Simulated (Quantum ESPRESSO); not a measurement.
The system is TiRu.

```xyz
2
Lattice="3.0670 0.0000 0.0000 0.0000 3.0670 0.0000 0.0000 0.0000 3.0670" Properties=species:S:1:pos:R:3 pbc="T T T"
Ru    0.0000    0.0000    0.0000
Ti    1.5335    1.5335    1.5335
```

* Program: Quantum ESPRESSO 7.5
* Task: single point
* Functional: PBE
* Potentials or basis: SSSP 1.3 efficiency PBE
* Cutoff: 816 eV
* Density cutoff: 5987 eV
* k mesh: 9 × 9 × 9
* Occupations: fermi-dirac, width 0.05 eV
* Spin: no spin polarisation

On this cell: pressure 2.8 GPa; largest force zero by symmetry; band gap on the k mesh none (metal or under the smearing width).

The same run follows on a disturbed copy (atoms moved at random, drawn with an rms of 0.05 Å):

```
CELL_PARAMETERS angstrom
3.06700 0.00000 0.00000
0.00000 3.06700 0.00000
0.00000 0.00000 3.06700
ATOMIC_POSITIONS crystal
Ru 0.98880 0.01720 0.99816
Ti 0.48661 0.48648 0.50105
```

Task: What does the disturbed cell give?

Result: The energy (extrapolated to zero smearing) moves by +13.2 meV/atom; pressure 3.4 GPa; largest force 0.563 eV/Å; band gap on the k mesh none (metal or under the smearing width).

Forces on the atoms (eV/Å):
```
Ru  -0.040 -0.559  0.053
Ti   0.040  0.559 -0.053
```

Stress tensor (GPa, compression positive):
```
 3.50  0.03  0.00
 0.03  3.24 -0.03
 0.00 -0.03  3.49
```

Of two timed runs behind this (PBE single point; inputs of 2 atoms), the shorter needed 22 s of wall time and the longer 3.3 min, on one thread of Arm Neoverse V1. Launch command: `OMP_NUM_THREADS=1 pw.x -in pw.in > pw.out`. The hosts were shared with other jobs.
